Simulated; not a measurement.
Runs of the program on Ge. Symmetry: Fmmm, No. 69, orthorhombic system. Conventional cell: a = 5.261 Å, b = 5.771 Å, c = 10.231 Å, α = 90.00°, β = 90.00°, γ = 90.00°. Ge (site symmetry m2m) is surrounded by 5 Ge at 2.61 to 2.73 Å. Ge (site symmetry mm2) is surrounded by 6 Ge at 2.71 to 2.96 Å. This isn't the form of Ge at room conditions, which is diamond.

```csv
task,level,cell,cutoff (eV),points for each segment of the path,gap on the mesh (eV),pressure (GPa),relaxed volume (Å³/atom),largest force (eV/Å)
band structure,LDA,as given,420,14,none,-5.3,-,0.12
band structure,PBEsol,as given,420,14,none,-3.7,-,0.09
band structure,r2SCAN,as given,500,14,none,-2.6,-,(a)
relaxation of cell and atoms,BLYP+D3(BJ),relaxed,420,-,none,0.0,19.41,0.01
band structure,revPBE,as given,420,14,none,(b),-,0.07
band structure,RPBE,as given,420,14,none,(c),-,0.07
relaxation of cell and atoms,BLYP+D4,relaxed,420,-,none,0.0,23.52,-
band structure,BLYP,as given,420,14,none,6.0,-,0.12
```

Alike in all rows: potentials or basis built-in PAW; no spin polarisation; k mesh 5 × 5 × 5; smearing fermi-dirac 0.05 eV.

Problem. Fill in the values left out.

Solution. (a) 0.21; (b) 1.0; (c) 1.5.

Caveats: the PAW data sets come from PBE, with cores solved anew for the run's functional, which leaves a small shift of forces and pressure; the plane-wave basis is chosen anew once the cell has moved, so the energies of steps on either side of that aren't comparable (some runs); pairwise dispersion overbinds metals, which lowers pressure and volume (some runs); the volume moved by over 15 % (some runs).

A k mesh can miss the band edges, and the runs leave out spin-orbit coupling on Ge.

A gap of «none» marks a metal or a gap under the smearing width.

Runs at the PBE level aren't shown here.

Run times: 8 timed runs behind this (inputs of 4 atoms) took 9.4 to 74 s of wall time each (median 12 s), on 2 threads of Arm Neoverse V1. For example: revPBE band structure, 9.4 s; RPBE band structure, 9.4 s; LDA band structure, 9.7 s; BLYP band structure, 15 s; BLYP+D3(BJ) cell relaxation, 21 s; BLYP+D4 cell relaxation, 74 s. The times give a sense of scale, and aren't a controlled comparison. The hosts were shared with other jobs. The program was a development build.
